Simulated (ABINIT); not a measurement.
# Ti2Co (Fd-3m) in ABINIT: a series of runs, part 2 of 2

ABINIT 10.8.3 (patched build). Earlier steps stand in the parts before.

## 4. Single point, PBE, collinear spin, ferromagnetic start

run.abi

```
# Pseudopotentials
pp_dirpath "./"
pseudos "Co.upf, Ti.upf"

# Structure
acell 3*1.0 Angstrom
rprim
     0.0000000000     3.3650000000     3.3650000000
     3.3650000000     0.0000000000     3.3650000000
     3.3650000000     3.3650000000     0.0000000000
ntypat 2
znucl 27 22
natom 6
typat 1 1 2 2 2 2
xred
     0.7500000000     0.7500000000     0.7500000000
     0.5000000000     0.5000000000     0.5000000000
     0.1250000000     0.6250000000     0.1250000000
     0.1250000000     0.1250000000     0.6250000000
     0.6250000000     0.1250000000     0.1250000000
     0.1250000000     0.1250000000     0.1250000000

# Plane-wave basis
ecut 1306.146540 eV

# k points
kptopt 1
ngkpt 5 5 5
nshiftk 1
shiftk 0.0 0.0 0.0

# Exchange and correlation
ixc 11

# Bands and occupations
nband 52
occopt 3
tsmear 0.05 eV

# Spin
nsppol 2
spinat
     0.0000000000     0.0000000000     2.0000000000
     0.0000000000     0.0000000000     2.0000000000
     0.0000000000     0.0000000000     1.0000000000
     0.0000000000     0.0000000000     1.0000000000
     0.0000000000     0.0000000000     1.0000000000
     0.0000000000     0.0000000000     1.0000000000

# SCF cycle
nstep 100
tolvrs 1.0e-10

# Output
iomode 3
prtwf 0
prteig 0
prtebands 0
enunit 2
prtden 1
prtvha 1
prtvclmb 1
prtpot 1
```

Potentials or basis: PseudoDojo NC SR PBE v0.5 standard.

On the command line:

```
$ mpirun --bind-to none -np 4 abinit run.abi > log 2>&1
```

Wall time 5.3 min (4 MPI ranks of Arm Neoverse V2, shared host); peak memory 0.8 GiB.

Results (log left out):

* Free energy: -14785.7380 eV
* Pressure: 24.0 GPa
* Band gap on the k mesh: none (metal or under the smearing width)
* Net moment: 1.63 μB per cell
* Site moments: Co +0.68; Ti +0.08 μB
* Valence electrons inside the program's atomic spheres: Co 15.17; Ti 9.85

Levels at points of the mesh, in eV from the Fermi level:
Spin up:
```
           k point  band 38  band 39  band 40  band 41  band 42  band 43  band 44  band 45  band 46  band 47
(0.00, 0.00, 0.00)    -1.29    -1.29    -0.21    -0.21    -0.21    -0.17    -0.17     3.96     3.96     3.97
```
Spin down:
| k point | band 36 | band 37 | band 38 | band 39 | band 40 | band 41 | band 42 | band 43 | band 44 | band 45 |
| --- | --- | --- | --- | --- | --- | --- | --- | --- | --- | --- |
| (0.00, 0.00, 0.00) | -0.91 | -0.79 | -0.79 | -0.79 | 0.23 | 0.23 | 0.28 | 0.28 | 0.28 | 3.95 |

Caveat: small starting moments can end in a higher magnetic state in this program.

## 5. Single point, PBE, collinear spin, ferromagnetic start

run.abi: that of step 4 with these lines changed.

```diff
@@ -23,3 +23,3 @@
 # Plane-wave basis
-ecut 1306.146540 eV
+ecut 1414.992085 eV
```

Potentials or basis: PseudoDojo NC SR PBE v0.5 stringent.

On the command line:

```
$ mpirun --bind-to none -np 4 abinit run.abi > log 2>&1
```

run.abo:

```text
.Version 10.8.3 of ABINIT
 Symmetries : space group Fd -3 m (#227); Bravais cF (face-center cubic)
================================================================================
 Values of the parameters that define the memory need of the present run
     intxc =       0    ionmov =       0      iscf =       7    lmnmax =       6
     lnmax =       6     mgfft =      60  mpssoang =       3    mqgrid =    3001
     natom =       6  nloc_mem =       1    nspden =       2   nspinor =       1
    nsppol =       2      nsym =      48    n1xccc =    2501    ntypat =       2
    occopt =       3   xclevel =       2
       mpw =        9246          nfft =      216000          nkpt =          10
================================================================================
================================================================================

--------------------------------------------------------------------------------
------------- Echo of variables that govern the present computation ------------
[... 344 lines left out ...]
                      -5.2930404464E-30  5.2930404464E-30 -3.5286936309E-30
                      -5.2930404464E-30  5.2930404464E-30 -3.5286936309E-30
            rprim      0.0000000000E+00  3.3650000000E+00  3.3650000000E+00
                       3.3650000000E+00  0.0000000000E+00  3.3650000000E+00
                       3.3650000000E+00  3.3650000000E+00  0.0000000000E+00
           strten     -8.1235077197E-04 -8.1235077197E-04 -8.1235077197E-04
                       0.0000000000E+00  0.0000000000E+00  0.0000000000E+00
           xangst      5.0475000000E+00  5.0475000000E+00  5.0475000000E+00
                       3.3650000000E+00  3.3650000000E+00  3.3650000000E+00
                       2.5237500000E+00  8.4125000000E-01  2.5237500000E+00
                       2.5237500000E+00  2.5237500000E+00  8.4125000000E-01
                       8.4125000000E-01  2.5237500000E+00  2.5237500000E+00
                       8.4125000000E-01  8.4125000000E-01  8.4125000000E-01
             xred      7.5000000000E-01  7.5000000000E-01  7.5000000000E-01
                       5.0000000000E-01  5.0000000000E-01  5.0000000000E-01
                       1.2500000000E-01  6.2500000000E-01  1.2500000000E-01
                       1.2500000000E-01  1.2500000000E-01  6.2500000000E-01
                       6.2500000000E-01  1.2500000000E-01  1.2500000000E-01
                       1.2500000000E-01  1.2500000000E-01  1.2500000000E-01
 Calculation completed.
```

Run time: 5.3 min. Hardware: 4 MPI ranks of Arm Neoverse V2, shared host; peak memory 0.84 GiB.

What came out:

```
Free energy                                           : -14839.2375 eV
Pressure                                              : 23.9 GPa
Band gap on the k mesh                                : none (metal or under the smearing width)
Net moment                                            : 1.59 μB per cell
Site moments                                          : Co +0.64; Ti +0.08 μB
Valence electrons inside the program's atomic spheres : Co 15.17; Ti 9.84
```

Levels at points of the mesh, in eV from the Fermi level:
Spin up:
| k point | band 40 | band 41 | band 42 | band 43 | band 44 | band 45 |
| --- | --- | --- | --- | --- | --- | --- |
| (0.00, 0.00, 0.00) | -0.19 | -0.19 | -0.19 | -0.16 | -0.16 | 3.96 |
Spin down:
| k point | band 36 | band 37 | band 38 | band 39 | band 40 | band 41 | band 42 | band 43 | band 44 | band 45 |
| --- | --- | --- | --- | --- | --- | --- | --- | --- | --- | --- |
| (0.00, 0.00, 0.00) | -0.91 | -0.80 | -0.80 | -0.80 | 0.23 | 0.23 | 0.28 | 0.28 | 0.28 | 3.96 |

Caveat: small starting moments can end in a higher magnetic state in this program.

## 6. Summary

```tsv
potentials or basis	cutoff (eV)	gap on the mesh (eV)	pressure (GPa)	moment (μB)
PseudoDojo NC SR PBE v0.4.1 standard	1306	none	24.0	1.63
PseudoDojo NC SR PBE v0.4 stringent	1415	none	23.9	1.59
PseudoDojo NC SR PBE v0.5 standard	1306	none	24.0	1.63
PseudoDojo NC SR PBE v0.5 stringent	1415	none	23.9	1.59
```

Alike in all rows: task single point; level PBE; spin collinear, ferromagnetic start; cell as given; k mesh 5 × 5 × 5; smearing fermi-dirac 0.05 eV.

Caveats: small starting moments can end in a higher magnetic state in this program.

Total energies depend on the potentials used, so only differences within one code and one set of settings carry meaning.
